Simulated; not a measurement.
## ThCoC$_{2}$: relaxation of cell and atoms

All numbers below come from an electronic-structure code, DFT, PBEsol, PAW with the program's default frozen-core files, scalar-relativistic.

Command: `dft run input.yaml --threads 1 --pin off --max-ram 4096MiB --backend cpu --events-out ev --progress --plain --runs-dir out` The run took 3.2 min on 1 thread of AMD EPYC 7R43 64-Core Processor (Zen 3), on a shared host, peak memory 0.61 GiB.

```yaml
crystal:
  lattice:
    - [3.8794446716, 0.0, 0.0]
    - [0.0, 2.2874298034, 3.0803949985]
    - [0.0, -2.2874298034, 3.0803949985]
  atoms:
    - { symbol: Th, position: [0.0, 0.9986452, 0.9986452] }
    - { symbol: Co, position: [0.5, 0.39379574, 0.39379574] }
    - { symbol: C, position: [0.5, 0.85273442, 0.53982463] }
    - { symbol: C, position: [0.5, 0.53982463, 0.85273442] }
kpoints:
  mp_grid: { grid: [10, 10, 10] }
scf:
  occupations: { method: fermi_dirac, width: 0.08 }
hamiltonian:
  xc: pbesol
  pseudopotentials: { kind: paw }
output:
  forces: true
  stress: true
  write_density: true
  write_potential: true
  elf: true
  volumetric_format: npy
relax:
  f_tol: 0.005
  max_steps: 80
  cell: {}
```

Spin polarisation is left out, and whether a magnetic state lies lower isn't shown here.

Spin–orbit coupling is left out, though it moves levels of the heavy atoms by tenths of an eV or more.

Structure from Materials Project entry mp-999088 (possibly hypothetical). The listed cell was then made from it by scaling, straining or moving an atom.

The cutoff is 420 eV; energies and pressures of the walk include the program's estimate of the Pulay term. The PAW files were made with PBE; their cores are remade for this functional.

Each frame lists the cell vectors (Å), then Cartesian positions (Å) and forces (eV/Å). Free energies count from the first step, -18643.8786 eV.

The walk took 9 evaluations in all; steps that aren't listed are left out.

Step 1: E = 0.0 meV, P = -12.07 GPa

```
cell 3.8794 0.0000 0.0000 0.0000 2.2874 3.0804 0.0000 -2.2874 3.0804
Th    0.0000    0.0000    6.1524     0.000   0.000  -0.031
Co    1.9397    0.0000    2.4261     0.000   0.000  -0.015
C     1.9397    0.7158    4.2896     0.000  -0.321   0.023
C     1.9397   -0.7158    4.2896     0.000   0.321   0.023
```

Step 2: E = -111.3 meV, P = 2.54 GPa

```
cell 3.6893 0.0000 0.0000 0.0000 2.2559 3.0288 0.0000 -2.2559 3.0288
Th    0.0000    0.0000    6.0489     0.000   0.000  -0.018
Co    1.8446    0.0000    2.3813     0.000   0.000   0.199
C     1.8446    0.7089    4.2201     0.000  -0.119  -0.091
C     1.8446   -0.7089    4.2201     0.000   0.119  -0.091
```

Step 3: E = -139.8 meV, P = -0.62 GPa

```
cell 3.7887 0.0000 0.0000 0.0000 2.2514 3.0113 0.0000 -2.2514 3.0113
Th    0.0000    0.0000    6.0119     0.000   0.000  -0.031
Co    1.8943    0.0000    2.3685     0.000   0.000   0.083
C     1.8943    0.7087    4.1962     0.000  -0.061  -0.026
C     1.8943   -0.7087    4.1962     0.000   0.061  -0.026
```

Step 4: E = -140.8 meV, P = -0.03 GPa

```
cell 3.7912 0.0000 0.0000 0.0000 2.2513 3.0019 0.0000 -2.2513 3.0019
Th    0.0000    0.0000    5.9923     0.000   0.000  -0.025
Co    1.8956    0.0000    2.3616     0.000   0.000   0.048
C     1.8956    0.7083    4.1834     0.000  -0.015  -0.011
C     1.8956   -0.7083    4.1834     0.000   0.015  -0.011
```

(1) How does the relaxation end?

Answers

(1) It converges, with a = 3.789 Å, b = 4.510 Å, c = 5.992 Å, α = 90.00°, β = 90.00°, γ = 90.00° (conventional cell, space group Amm2). The last solve (on a basis chosen afresh for the final cell, so its energy is not quite comparable) gives E = -136.8 meV, P = 0.00 GPa:
```
cell 3.7893 0.0000 0.0000 0.0000 2.2551 2.9959 0.0000 -2.2551 2.9959
Th    0.0000    0.0000    5.9772     0.000   0.000   0.000
Co    1.8947    0.0000    2.3586     0.000   0.000   0.000
C     1.8947    0.7090    4.1757     0.000  -0.001   0.000
C     1.8947   -0.7090    4.1757     0.000   0.001   0.000
```
